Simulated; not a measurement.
How far is this ZnS₂ from the hull?

Level of theory: DFT PBE, scalar-relativistic, plane waves, PAW. All cells share a 420 eV cutoff and Γ-centred k meshes spaced about 0.3 Å⁻¹ or finer (0.25 for metals, 2π included). No spin polarisation.

Formation energies are uncorrected and refer to the elements' standard structures at the same level.

Temperature and zero-point effects are left out. The reference form of S is held partly by dispersion forces, which this level lacks.

The competitors are the elements and 2 reference phases of this chemical system (from databases or known types: ZnS, ZnS2), relaxed at the same level; other known phases may be missing.

The candidate was reached from: a cell proposed by chemical analogy.

```cif
data_structure
_symmetry_space_group_name_H-M 'Pa-3'
_symmetry_Int_Tables_number 205
_cell_length_a 5.9988
_cell_length_b 5.9988
_cell_length_c 5.9988
_cell_angle_alpha 90.000
_cell_angle_beta 90.000
_cell_angle_gamma 90.000
_cell_volume 215.87
loop_
_atom_site_label
_atom_site_type_symbol
_atom_site_symmetry_multiplicity
_atom_site_Wyckoff_symbol
_atom_site_fract_x
_atom_site_fract_y
_atom_site_fract_z
_atom_site_occupancy
Zn1 Zn 4 a 0.50000 0.50000 0.00000 1
S1 S 8 c 0.10047 0.89953 0.39953 1
```

Q: Is it stable, and against what?

A: Not stable. Its formation energy is -0.373 eV/atom. The lowest competing mixture at this composition is this:

| phase | space group | source | share of atoms | ΔE_f (eV/atom) |
| --- | --- | --- | --- | --- |
| S | - | element | 0.3333 | -0.0011 |
| ZnS | F-43m (No. 216) | COD | 0.6667 | -0.822 |

The lowest database cell of S (-0.0011) lies slightly below the reference, hence the non-zero entry.

The mixture lies at -0.548 eV/atom, and the candidate lies 175 meV/atom above it (176 meV/atom from unrounded values). The same end was reached from a Materials Project cell. It is metastable at best. Phonons aren't part of this comparison. It has the pyrite type. It holds S–S pairs (shortest 2.09 Å).
